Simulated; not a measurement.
A first try at a comparison of functionals at one structure of PbSe, space group Cmcm, using the program through its Python package.

The script reads `pbse.cif`:
```cif
data_PbSe
_cell_length_a 6.501446
_cell_length_b 6.501446
_cell_length_c 4.450494
_cell_angle_alpha 90.00000
_cell_angle_beta 90.00000
_cell_angle_gamma 141.28690
_symmetry_space_group_name_H-M 'P 1'
_symmetry_Int_Tables_number 1
loop_
_symmetry_equiv_pos_as_xyz
'x, y, z'
loop_
_atom_site_label
_atom_site_type_symbol
_atom_site_fract_x
_atom_site_fract_y
_atom_site_fract_z
Pb1 Pb    0.631761    0.368239    0.750000
Pb2 Pb    0.368239    0.631761    0.250000
Se3 Se    0.861290    0.138710    0.750000
Se4 Se    0.138710    0.861290    0.250000
```

The script, `xc_pbse.py`:
```python
"""Functional comparison for PbSe (totals differ with the potentials too)."""

from dataclasses import dataclass

import dft
from ase.io import read
from tabulate import tabulate


@dataclass(frozen=True)
class RunConfig:
    cutoff_ev: int = 550
    width_ev: float = 0.01


opts = RunConfig()

atoms = read("pbse.cif")
structure = dft.Crystal.from_ase(atoms)

job = (
    structure.calculation()
    .pseudopotentials("paw")
    .basis(opts.cutoff_ev)
    .kpoints(4, 4)
    .occupations(dft.OccupationsMethod.COLD, width=opts.width_ev)
)

rows = []
for value in ["blyp", "lda", "pbesol"]:
    r = job.functional(value).run(threads=1, backend="cpu").report
    rows.append((value, r["free_energy_ev"] / len(r["lattice"]["sites"]), r["n_iterations"], r["n_kpoints"]))

print(tabulate(rows, headers=["functional", "F/atom (eV)", "iterations", "k-points"], floatfmt=".4f", tablefmt="plain"))
```

`python xc_pbse.py` gives:
```text
Traceback (most recent call last):
  File "xc_pbse.py", line 25, in <module>
    .kpoints(4, 4)
     ~~~~~~~^^^^^^
  ...
dft.errors.InputError: .kpoints: what is read by position is the divisions, one whole number for all three axes or three, or the one word "gamma", got (4, 4). The rest is named: spacing=, density=, length=, shift= (mesh steps: half a step is 0.5), center=, and points= for k-points listed one by one  [kpoints.mp_grid.grid]
```
(Library frames cut from the traceback.)

Why does it end like this?

The fault: the mesh has two divisions, not one or three. The correction:

```diff
--- before
+++ after
@@ -24,3 +24,3 @@
     .basis(opts.cutoff_ev)
-    .kpoints(4, 4)
+    .kpoints(6)
     .occupations(dft.OccupationsMethod.COLD, width=opts.width_ev)
```

With that change:

Running `python xc_pbse.py` prints:
```text
functional      F/atom (eV)    iterations    k-points
blyp             -8707.9432             7          52
lda              -8493.2582             7          52
pbesol           -8590.0548             7          52
```

Spin-orbit coupling, which matters for elements this heavy, is left out. The structure comes from a database of computed cells and needn't be a stable or known phase. Total energies of different functionals can't be compared; pressures, moments and gaps at this one structure can. Run time: 39 s on 1 thread of Arm Neoverse V1, on a shared host, peak memory 0.67 GiB.
